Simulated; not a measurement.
# Bands of LiCd

```yaml
crystal:
  lattice:
    - [0.00000, 3.33242, 3.33242]
    - [3.33242, 0.00000, 3.33242]
    - [3.33242, 3.33242, 0.00000]
  atoms:
    - { symbol: Li, position: [0.75000, 0.75000, 0.75000] }
    - { symbol: Li, position: [0.50000, 0.50000, 0.50000] }
    - { symbol: Cd, position: [0.25000, 0.25000, 0.25000] }
    - { symbol: Cd, position: [0.00000, 0.00000, 0.00000] }
```

Atom numbers follow the list: Li1, Li2, Cd3, Cd4.

The cell is the one relaxed in the Materials Project (mp-1437), not relaxed further here; entries there can be hypothetical.

All numbers below come from DFT, PBE, all-electron LAPW, scalar-relativistic.

Sampling and basis: a Γ-centred 11×11×11 k mesh, Fermi–Dirac smearing of 0.05 eV, basis error target 1 meV/atom, no spin polarisation.

Points in fractions of the reciprocal vectors of this cell: Γ (0, 0, 0), X (0.5, 0, 0.5), U (0.625, 0.25, 0.625), K (0.375, 0.375, 0.75), L (0.5, 0.5, 0.5), W (0.5, 0.25, 0.75). The path joins them by straight lines in the order Γ–X–U–K–Γ–L–W–X; legs that retrace an earlier one aren't tabulated. Energies are in eV from the Fermi level.

(1) List the levels at U between -5 and 3 eV.

(2) List the levels at Γ between -5 and 3 eV.

(3) List the levels at L between -5 and 3 eV.

(4) What is the band gap?

Results:

(1) -4.05, -3.33, -1.80, -0.33, 2.54.

(2) none.

(3) -3.52, 1.69 (×2), 2.93 (×2).

(4) none: bands cross the Fermi level, a metal.

Run time: the run behind this (4 atoms in its input) took 25 s of wall time on one thread (processor not recorded). The program was a development build.
